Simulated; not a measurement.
# BeCo (Pm-3m): reference runs

How does BeCo come out in PBEsol? The cell is run as given and disturbed.

Program: an electronic-structure code. These are calculated values, not measurements. Logs are shortened: lines on timing, memory, paths and dates and some standing lists are left out, and cuts for length are marked.

**1. The structure**

Symmetry: Pm-3m, No. 221, cubic system. Conventional cell: a = 2.606 Å, b = 2.606 Å, c = 2.606 Å, α = 90.00°, β = 90.00°, γ = 90.00°. Around Co (site symmetry m-3m) lie 8 Be at 2.26 Å. Be (site symmetry m-3m) has 8 Co at 2.26 Å as nearest neighbours.

**2. Single point, PBEsol, collinear spin, ferromagnetic start**

File input.yaml:

```yaml
crystal:
  lattice:
    - [2.606, 0.0, 0.0]
    - [0.0, 2.606, 0.0]
    - [0.0, 0.0, 2.606]
  atoms:
    - { symbol: Co, position: [0.5, 0.5, 0.5], spin: 2.0 }
    - { symbol: Be, position: [0.0, 0.0, 0.0] }
kpoints:
  mp_grid: { grid: [10, 10, 10] }
scf:
  occupations: { method: fermi_dirac, width: 0.05 }
hamiltonian:
  xc: pbesol
  pseudopotentials: { kind: all_electron, lapw: { basis_error: 0.001 } }
magnetization:
  spin_polarized: true
output:
  forces: true
  stress: true
  eigenvalues: true
  populations: true
```

Potentials or basis: all-electron LAPW, scalar-relativistic.

Run with:

```bash
$ dft run input.yaml --threads 2 --pin off --max-ram 6144MiB --backend cpu --events-out ev --progress --plain --runs-dir out
```

Log:

```text
Warning: RAYON_NUM_THREADS=2 ignored (pool sized by the plan → 2); use --threads N
Co: projections on atomic orbitals take those of the free atom 1s2 2s2 2p6 3s2 3p6 3d7 4s2, of charge +0.00 (hamiltonian.pseudopotentials.projection_atoms)
Be: projections on atomic orbitals take those of the free atom 1s2 2s2, of charge +0.00 (hamiltonian.pseudopotentials.projection_atoms)
LAPW: plane waves up to 8.523 Å⁻¹, error target 1.0e-3 eV per atom; small_component_spin mean_spin; Be in spheres of 0.954 Å, 4 of its electrons in bands, Dirac shells []; Co in spheres of 1.303 Å, 17 of its electrons in bands, Dirac shells [] (how accurate: hamiltonian.pseudopotentials.lapw.basis_error, Limitations)
Engine: dft, aarch64-unknown-linux-gnu
Pseudopotentials: kind: all_electron
Pseudopotential: Co, LAPW, valence charge 17, lapw/all_electron/scalar/gaussian/Co, Koelling and Harmon's equation, gaussian nucleus
Pseudopotential: Be, LAPW, valence charge 4, lapw/all_electron/scalar/gaussian/Be, Koelling and Harmon's equation, gaussian nucleus
Functional definition: PBEsol
  exchange = pbesol_x
  correlation = pbesol_c
Crystal: 2 atoms, lattice volume = 17.698 Å³
Basis set: ecut = 276.7768277796446 eV, 179 PW (Γ), exchange–correlation at level 2
Bands: 16, of which v1, the nominal top of the filled ones, is band 11 counted from 1 (10 counted from 0)
Symmetry: 48 space group operations
Space group: Pm-3m (ITA 221), of the structure as read, at distance tolerance 2.6e-5 Å
Magnetic group: BNS 221.92 (UNI 1594), of the structure as read, at distance tolerance 2.6e-5 Å
k-points: 56 of 1000
Non-local potential: Co, projectors of the file, none
Non-local potential: Be, projectors of the file, none
Initial density: superposition of atomic densities (chi_scale 0.1, normalization cell)
Starting moments: Σ|m| = 2 μB on 1 of 2 sites
Initial wavefunctions: plane waves of lowest kinetic energy (no species holds an atomic orbital)
Functional: x = pbesol(κ = 0.804, μ = 0.12345679012345678), c = pbesol(β = 0.046)
iter 1 solved again at ethr=4.74e-6 eV; its pass at ethr=1.00e-1 eV (dr2=9.96e-4 eV) is discarded
SCF iter   1: F=—  HF=-38284.660333 eV  |F-HF|=—  |Δ(HF+E_count)|=         —  Δρ=4.65e-2 (↑4.65e-2 ↓4.65e-2)  dr2=1.01e-3  dr2_m=3.50e-1  M=0.684 μB ∫|m|=0.794 μB  β_m=0.30  ethr=4.74e-6  ⟨swp⟩=4.2  Hψ=15658  notcnv=0
Mixer restart at iter 1: flushing history
preconditioner: auto → none  [metal: Δε(μ)=0.004 eV  Ē_g=11.650 eV  σ=0.050 eV  W_gap=0.02  n_scr=6 (ndim 8)  ℏωp=29.3 eV  f_vac=0.000  D(μ)=1.70/eV (n_scr^D=18)  sad-step TF]
SCF iter   2: F=—  HF=-38284.629522 eV  |F-HF|=—  |Δ(HF+E_count)|=   3.08e-2  Δρ=3.61e-2 (↑3.41e-2 ↓3.61e-2)  dr2=3.69e-3  dr2_m=1.99e-1  M=0.619 μB ∫|m|=0.725 μB  β_m=0.65  ethr=4.74e-6  ⟨swp⟩=3.0  Hψ=5303  notcnv=0
SCF iter   3: F=—  HF=-38284.888359 eV  |F-HF|=—  |Δ(HF+E_count)|=   2.59e-1  Δρ=1.43e-2 (↑1.43e-2 ↓1.37e-2)  dr2=1.61e-1  dr2_m=6.11e-5  M=0.461 μB ∫|m|=0.540 μB  β_m=0.45  ethr=4.74e-6  ⟨swp⟩=3.8  Hψ=6538  notcnv=0
SCF iter   4: F=—  HF=-38284.562783 eV  |F-HF|=—  |Δ(HF+E_count)|=   3.26e-1  Δρ=2.32e-3 (↑1.84e-3 ↓2.32e-3)  dr2=5.22e-4  dr2_m=6.12e-4  M=0.460 μB ∫|m|=0.543 μB  β_m=0.66  ethr=4.74e-6  ⟨swp⟩=3.6  Hψ=6183  notcnv=0
iter 5 solved again at ethr=2.03e-8 eV; its pass at ethr=2.48e-6 eV (dr2=4.26e-6 eV) is discarded
SCF iter   5: F=—  HF=-38284.562410 eV  |F-HF|=—  |Δ(HF+E_count)|=         —  Δρ=4.07e-4 (↑4.07e-4 ↓3.06e-4)  dr2=4.23e-6  dr2_m=1.97e-5  M=0.461 μB ∫|m|=0.536 μB  β_m=0.83  ethr=2.03e-8  ⟨swp⟩=2.5  Hψ=8213  notcnv=0
the basis was enlarged: its passes take 925.0 KiB over the memory plan, 2 of 2 planned eigensolver slots
SCF iter   6: F=—  HF=-38284.562592 eV  |F-HF|=—  |Δ(HF+E_count)|=   1.81e-4  Δρ=2.80e-4 (↑2.80e-4 ↓2.60e-4)  dr2=4.81e-7  dr2_m=1.17e-5  M=0.451 μB ∫|m|=0.520 μB  β_m=0.91  ethr=2.02e-8  ⟨swp⟩=3.0  Hψ=5182  notcnv=0
SCF iter   7: F=—  HF=-38284.562607 eV  |F-HF|=—  |Δ(HF+E_count)|=   1.54e-5  Δρ=6.54e-5 (↑2.82e-5 ↓6.54e-5)  dr2=3.48e-7  dr2_m=3.42e-7  M=0.446 μB ∫|m|=0.510 μB  β_m=0.96  ethr=2.29e-9  ⟨swp⟩=3.0  Hψ=5271  notcnv=0
SCF iter   8: F=—  HF=-38284.562607 eV  |F-HF|=—  |Δ(HF+E_count)|=   4.58e-7  Δρ=5.15e-6 (↑2.34e-6 ↓5.15e-6)  dr2=9.63e-9  dr2_m=6.39e-10  M=0.445 μB ∫|m|=0.509 μB  β_m=0.94  ethr=1.66e-9  ⟨swp⟩=2.5  Hψ=4846  notcnv=0
SCF iter   9: F=—  HF=-38284.562607 eV  |F-HF|=—  |Δ(HF+E_count)|=   6.19e-9  Δρ=1.11e-6 (↑4.43e-7 ↓1.11e-6)  dr2=4.44e-10  dr2_m=2.96e-11  M=0.445 μB ∫|m|=0.509 μB  β_m=0.97  ethr=4.59e-11  ⟨swp⟩=2.4  Hψ=4722  notcnv=0
SCF iter  10: F=-38284.562607 eV  HF=-38284.562607 eV  |F-HF|=4.37e-11  |Δ(HF+E_count)|=   1.15e-9  Δρ=1.16e-7 (↑5.13e-8 ↓1.16e-7)  dr2=4.74e-12  dr2_m=4.23e-13  M=0.445 μB ∫|m|=0.509 μB  ethr=2.11e-12  ⟨swp⟩=2.5  Hψ=4839  notcnv=0
SCF 1 converged in 10 iterations: F = -38284.562607 eV  dr2 = 4.74e-12
SCF converged after 10 iterations
Magnetization: 0.4451 μB (10.7226 up, 10.2774 down)
Absolute magnetization: 0.5089 μB (∫|ρ↑−ρ↓|)
Spin contamination: 0.0033 ħ² per cell (⟨S²⟩ above its minimum at these occupations)
Per-site moments (μB) at R_I (Å): [(0.47587913602416343, 1.3029999805837815), (-0.01667923987437847, 0.9538621880485987)]
Free energy (F): -38284.562607 eV
Harris-Foulkes:  -38284.562607 eV  (|F-HF|=4.37e-11)
Internal energy: -38284.547787 eV  (E = F + TS)
E sigma→0 (E₀):  -38284.555197 eV
Entropy (-TS):   -0.014821 eV (-7.410 meV/atom)
Fermi energy:    14.777709 eV
--- Per-component energies (eV) ---
  E_band       = -445.677522
  E_kinetic    = 38837.926852
  E_xc         = -1667.939301
  E_electrostatic = -75454.535338  (all electrons and nuclei)
  E_smearing   = -0.014821  (= −TS)
  E_closure    = 0.000000  (closes the sum)
  E_atoms      = -38270.961716  (free atoms, spherical and without spin; not in F)
  Σ components = -38284.562607   (vs F -38284.562607, Δ=0.00e0)
  Basis errors (estimates in eV, not in F): energy 1.7e-4 per atom: plane waves 1.4e-4 (1.0e-4 summed), levels above the bands 2.6e-79, relativity 2.3e-9, radial functions 3.2e-5, core shells 2.5e-10; eigenvalues (radial functions only) 4.8e-6; not estimated: angular momenta, meshes, grids; target (lapw.basis_error) 1.0e-3; muffin-tin radii Be 0.954 Å, Co 1.303 Å
--- Forces (eV/Å), atoms counted from 1 ---
  atom   1  Co     0.00000000    -0.00000000     0.00000000
  atom   2  Be     0.00000000     0.00000000    -0.00000000
  max |Σ_I F_I| component: 4.93e-31 eV/Å
--- Stress (GPa, compression-positive) ---
       -8.975594       0.000000       0.000000
        0.000000      -8.975594       0.000000
        0.000000       0.000000      -8.975594
  P = ⅓ Tr σ = -8.9756 GPa (-89.756 kbar)
--- Band table (eV; the first three rows and the last of 112) ---
  k-point 0 ↑: bands = ["-83.0792", "-79.6675", "-43.0426", "-43.0426", "-43.0426", "5.2136", "11.9295", "11.9295", "14.4748", "14.4748", "14.4748", "22.3881", "22.3881", "22.3881", "29.8581", "29.8581"]
  k-point 1 ↑: bands = ["-83.0790", "-79.6665", "-43.0533", "-43.0417", "-43.0417", "5.4160", "11.9525", "11.9729", "14.3392", "14.3392", "14.4840", "21.3165", "22.7198", "22.7198", "29.8742", "31.0344"]
  k-point 2 ↑: bands = ["-83.0786", "-79.6641", "-43.0814", "-43.0392", "-43.0392", "6.0056", "11.9652", "12.0886", "14.0141", "14.0141", "14.5081", "19.2909", "23.6312", "23.6312", "29.9211", "33.0401"]
  k-point 55 ↓: bands = ["-83.0883", "-79.0891", "-42.5978", "-42.5978", "-42.5978", "11.0653", "11.0653", "11.0653", "15.6553", "15.6553", "21.3808", "21.3808", "21.3808", "22.1498", "22.1498", "22.1498"]
--- Löwdin populations: 2 sites ---
  site symbol       q [e]    m [muB]
     0     Co     27.2005     0.4706
     1     Be      3.0522    -0.0049
  spilling = 0.024109 (of n_electrons = 31.000000)
```

It took 9.4 s on 2 threads of Arm Neoverse V2, shared host; peak memory 0.39 GiB.

Results:

```yaml
Free_energy: -38284.5626 eV
Pressure: -9.0 GPa
Band_gap_on_the_k_mesh: none (metal or under the smearing width)
Net_moment: 0.45 μB per cell
Absolute_moment: 0.51 μB per cell
Site_moments: Co +0.48; Be -0.02 μB
```

Levels at points of the mesh, in eV from the Fermi level:
Spin up:
```csv
k point,band 8,band 9,band 10,band 11,band 12,band 13,band 14,band 15
"(0.00, 0.00, 0.00)",-2.85,-0.30,-0.30,-0.30,7.61,7.61,7.61,15.08
"(0.00, 0.00, -0.50)",-2.37,-1.47,-1.47,-0.21,1.16,12.38,12.38,15.32
"(0.00, -0.50, -0.50)",-1.34,-1.34,-1.03,-1.03,0.38,6.19,6.97,12.46
"(-0.50, -0.50, -0.50)",-3.99,0.43,0.43,6.54,6.54,6.54,7.15,7.15
```
Spin down:
```
              k point  band 8  band 9  band 10  band 11  band 12  band 13
   (0.00, 0.00, 0.00)   -2.52    0.23     0.23     0.23     7.60     7.60
  (0.00, 0.00, -0.50)   -2.01   -1.02    -1.02     0.33     1.55    12.41
 (0.00, -0.50, -0.50)   -1.34   -1.34    -0.53    -0.53     0.83     6.40
(-0.50, -0.50, -0.50)   -3.71    0.88     0.88     6.60     6.60     6.60
```

**3. Equation of state, PBEsol, collinear spin, ferromagnetic start**

Potentials or basis: all-electron LAPW, scalar-relativistic.

This step only gathers the single runs of the series.

What came out:

```
Equilibrium volume                      : 8.44 Å³/atom
Bulk modulus                            : 212 GPa
Pressure derivative of the bulk modulus : 4.2
```

Energy against volume, from the lowest point:
| volume (Å³/atom) | energy (meV/atom) |
| --- | --- |
| 8.318 | 1.09 |
| 8.495 | 0.00 |
| 8.672 | 3.66 |
| 8.849 | 11.59 |
| 9.026 | 23.36 |
| 9.203 | 38.56 |
| 9.380 | 56.85 |

**4. Single point, PBEsol, collinear spin, ferromagnetic start (atoms moved at random, drawn with an rms of 0.05 Å)**

Changes to input.yaml since step 2:

```diff
@@ -6,4 +6,4 @@
   atoms:
-    - { symbol: Co, position: [0.5, 0.5, 0.5], spin: 2.0 }
-    - { symbol: Be, position: [0.0, 0.0, 0.0] }
+    - { symbol: Co, position: [0.497077, 0.503805, 0.507968], spin: 2.0 }
+    - { symbol: Be, position: [-0.00969, -0.000365, -0.01116] }
 kpoints:
```

Run with:

```bash
$ dft run input.yaml --threads 2 --pin off --max-ram 6144MiB --backend cpu --events-out ev --progress --plain --runs-dir out
```

It took 100 s on 2 threads of Arm Neoverse V2, shared host; peak memory 1.1 GiB.

It converged, with:

```yaml
Free_energy: -38284.5518 eV
Pressure: -8.7 GPa
Largest_force: 0.398 eV/Å
Band_gap_on_the_k_mesh: none (metal or under the smearing width)
Net_moment: 0.44 μB per cell
Absolute_moment: 0.51 μB per cell
Site_moments: Co +0.47; Be -0.01 μB
```

Forces on the atoms (eV/Å):
```
Co  -0.131 -0.081 -0.367
Be   0.131  0.081  0.367
```

Stress tensor (GPa, compression positive):
```
-8.69  0.03  0.14
 0.03 -8.67  0.09
 0.14  0.09 -8.88
```

Levels at points of the mesh, in eV from the Fermi level:
Spin up:
```
              k point  band 9  band 10  band 11  band 12  band 13  band 14
   (0.00, 0.00, 0.00)   -0.30    -0.30    -0.30     7.61     7.62     7.64
  (0.00, 0.00, -0.50)   -1.47    -1.47    -0.20     1.17    12.36    12.36
  (0.00, -0.50, 0.00)   -1.48    -1.47    -0.20     1.16    12.33    12.38
 (0.00, -0.50, -0.50)   -1.32    -1.03    -1.02     0.39     6.18     6.97
  (-0.50, 0.00, 0.00)   -1.48    -1.47    -0.20     1.17    12.33    12.38
 (-0.50, 0.00, -0.50)   -1.31    -1.03    -1.03     0.39     6.18     6.97
 (-0.50, -0.50, 0.00)   -1.36    -0.99    -0.99     0.39     6.19     6.97
(-0.50, -0.50, -0.50)    0.43     0.43     6.43     6.45     6.55     7.13
```
Spin down:
```tsv
k point	band 7	band 8	band 9	band 10	band 11	band 12	band 13	band 14
(0.00, 0.00, 0.00)	-2.52	-2.52	0.22	0.23	0.23	7.60	7.60	7.62
(0.00, 0.00, -0.50)	-4.17	-2.01	-1.02	-1.02	0.33	1.56	12.39	12.40
(0.00, -0.50, 0.00)	-4.17	-2.01	-1.02	-1.01	0.33	1.55	12.36	12.41
(0.00, -0.50, -0.50)	-2.18	-1.34	-1.32	-0.54	-0.53	0.83	6.39	7.21
(-0.50, 0.00, 0.00)	-4.17	-2.01	-1.02	-1.01	0.33	1.55	12.36	12.41
(-0.50, 0.00, -0.50)	-2.18	-1.34	-1.31	-0.54	-0.53	0.83	6.39	7.21
(-0.50, -0.50, 0.00)	-2.16	-1.36	-1.35	-0.52	-0.52	0.83	6.40	7.21
(-0.50, -0.50, -0.50)	-3.71	-3.71	0.88	0.88	6.51	6.53	6.61	7.34
```

**5. Overview**

```tsv
task	cell	cutoff (eV)	basis error allowed	gap on the mesh (eV)	pressure (GPa)	moment (μB)
single point	as given	277	0.001 eV/atom	none	-9.0	0.45
equation of state	as given	-	0.0005 eV/atom	-	-	-
single point	atoms moved at random, drawn with an rms of 0.05 Å	277	0.001 eV/atom	none	-8.7	0.44
```

Alike in all rows: level PBEsol; potentials or basis all-electron LAPW, scalar-relativistic; spin collinear, ferromagnetic start; k mesh 10 × 10 × 10; smearing fermi-dirac 0.05 eV.

Compare energies only between runs with the same functional and basis.
